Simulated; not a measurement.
Input of a run:

The input input.yaml:

```yaml
crystal:
  lattice:
    - [2.31792125, 1.25812645, 4.47426622]
    - [-2.55099343, 1.42869694, 4.54915012]
    - [0.0311823, -3.00436059, 4.61370793]
  atoms:
    - { symbol: Ga, position: [0.35532441, 0.35765176, 0.35486328] }
    - { symbol: Ga, position: [0.14258232, 0.14427422, 0.14809317] }
    - { symbol: Ga, position: [0.64684635, 0.64193288, 0.64522376] }
    - { symbol: Ga, position: [0.85928943, 0.85230765, 0.85449679] }
    - { symbol: O, position: [0.55159001, 0.94817659, 0.25058366] }
    - { symbol: O, position: [0.2498911, 0.55249629, 0.94857095] }
    - { symbol: O, position: [0.94469321, 0.25448621, 0.54970061] }
    - { symbol: O, position: [0.44761172, 0.05485042, 0.74694518] }
    - { symbol: O, position: [0.74921867, 0.44349733, 0.05594139] }
    - { symbol: O, position: [0.05295279, 0.75032667, 0.44558121] }
hamiltonian:
  xc: blyp
  pseudopotentials: { kind: paw }
kpoints:
  mp_grid: { grid: [7, 7, 6] }
scf:
  occupations: { method: fermi_dirac, width: 0.05 }
output:
  forces: true
  stress: true
  eigenvalues: true
relax:
  f_tol: 0.01
  max_steps: 40
  cell: { stress_tol: 0.05 }
```

Potentials or basis: built-in PAW.

The run is started by

```sh
$ dft run input.yaml --threads 4 --pin off --max-ram 11264MiB --backend cpu --events-out ev --progress --plain --runs-dir out
```

Q: Predict the relaxed cell.

A: a = 5.454 Å, b = 5.454 Å, c = 5.455 Å, α = 55.78°, β = 55.78°, γ = 55.78°.

Q: Estimate the space group after relaxing (to 0.05 Å).

A: R-3c (No. 167).

Final structure:
```
CELL_PARAMETERS angstrom
2.55143 1.47285 4.59003
-2.55153 1.47292 4.59012
0.00002 -2.94630 4.59034
ATOMIC_POSITIONS crystal
Ga 0.35643 0.35642 0.35645
Ga 0.14357 0.14357 0.14356
Ga 0.64357 0.64357 0.64355
Ga 0.85643 0.85643 0.85644
O 0.55369 0.94631 0.25000
O 0.25000 0.55369 0.94630
O 0.94631 0.25000 0.55370
O 0.44631 0.05369 0.75000
O 0.75000 0.44631 0.05370
O 0.05369 0.75000 0.44630
```

Caveat: odd divisions of the mesh miss points on the zone boundary, where band edges often lie, so the gap on the mesh can be too wide. BLYP gives volumes clearly too large for solids.

Timing: the BLYP cell relaxation behind this (10 atoms in its input) took 4.5 min of wall time on 4 threads of Arm Neoverse V2, with a peak memory of 0.89 GiB. The host was shared, so the time is rough. The program was a development build.
